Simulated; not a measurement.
Crystal: CuO.

```
Cu O
1.0
     2.34185   -1.71130    0.00000
    -1.49182   -1.71130   -5.05787
     2.34185    5.13390    0.00000
Cu O
4 4
Direct
  0.32133 0.95658 0.29054
  0.67867 0.04342 0.70946
  0.32256 0.52186 0.68365
  0.67744 0.47814 0.31635
  0.41767 0.70732 0.00990
  0.41393 0.79268 0.65850
  0.22494 0.34817 0.07342
  0.94346 0.15183 0.25818
```

* Program: an electronic-structure code
* Task: relaxation of cell and atoms
* Functional: BLYP
* Dispersion: D3(BJ)
* Potentials or basis: built-in PAW
* Cutoff: 420 eV (not typed: the program's choice for these potentials)
* k mesh: 9 × 5 × 5
* Occupations: fermi-dirac, width 0.05 eV
* Spin: no spin polarisation

At the start: volume 10.13 Å³/atom.

Problem. How do energy, volume and symmetry change on relaxing?

Solution. It ends after 32 steps and the volume is 10.75 Å³/atom (+6.1 %); space group C2/m (No. 12, to 0.05 Å).

The path:
```tsv
step	energy change (eV)	largest force (eV/Å)	volume (Å³)
1	0.0000	16.4668	81.08
2	-3.6063	8.1759	87.49
3	-6.4019	2.1030	90.38
4	-7.5765	1.5761	90.83
5	-8.5264	1.3816	90.94
6	-9.4276	1.6425	89.72
7	-10.1798	1.3299	88.31
8	-10.9297	0.9083	83.33
9	-11.1167	0.1268	84.24
10	-11.1267	0.0335	83.91
11	-11.1271	0.0141	83.96
12	-11.1271	0.0049	83.96
13	-11.1807	0.0066	83.96
14	-11.2092	0.1156	83.68
15	-11.2189	0.1011	84.74
16	-11.2340	0.0712	84.98
17	-11.2400	0.0368	85.19
18	-11.2403	0.0031	85.19
19	-11.2892	0.0068	85.19
20	-11.3091	0.0200	85.49
21	-11.3111	0.0118	85.94
22	-11.3117	0.0016	85.85
23	-11.3243	0.0018	85.85
24	-11.3282	0.0049	85.98
25	-11.3283	0.0025	85.99
26	-11.3283	0.0005	86.00
27	-11.3307	0.0006	86.00
28	-11.3314	0.0085	86.01
29	-11.3317	0.0085	86.01
30	-11.3317	0.0234	86.05
31	-11.3318	0.0005	86.03
32	-11.3319	0.0006	86.03
```

Final structure:
```yaml
crystal:
  lattice:
    - [2.08672, -2.12131, 0.19544]
    - [-1.55790, -1.85650, -5.48225]
    - [1.74923, 5.90208, 0.09286]
  atoms:
    - { symbol: Cu, position: [0.25000, 0.00000, 0.25000] }
    - { symbol: Cu, position: [0.75000, 0.00000, 0.75000] }
    - { symbol: Cu, position: [0.25000, 0.50000, 0.75000] }
    - { symbol: Cu, position: [0.75000, 0.50000, 0.25000] }
    - { symbol: O, position: [0.63548, 0.76341, 0.13170] }
    - { symbol: O, position: [0.43339, 0.67052, 0.58500] }
    - { symbol: O, position: [0.06661, 0.32948, 0.91500] }
    - { symbol: O, position: [0.86452, 0.23659, 0.36830] }
```

Caveat: the plane-wave basis is chosen anew once the cell has moved, so the energies of steps on either side of that aren't comparable; the pressure holds a Pulay correction of +0.8 GPa for the finite cutoff; the run has no spin polarisation; pairwise dispersion overbinds metals, which lowers pressure and volume; the PAW data sets come from PBE, with cores solved anew for the run's functional, which leaves a small shift of forces and pressure.

Time and hardware: the BLYP+D3(BJ) cell relaxation behind this (8 atoms in its input) took 5.3 min (wall time) on 4 threads of Intel Xeon 6975P-C (Granite Rapids), with a peak memory of 0.78 GiB. The command was `dft run input.yaml --threads 4 --pin off --max-ram 11264MiB --backend cpu --events-out ev --progress --plain --runs-dir out`. The host was shared, so the time is rough. The program was a development build.
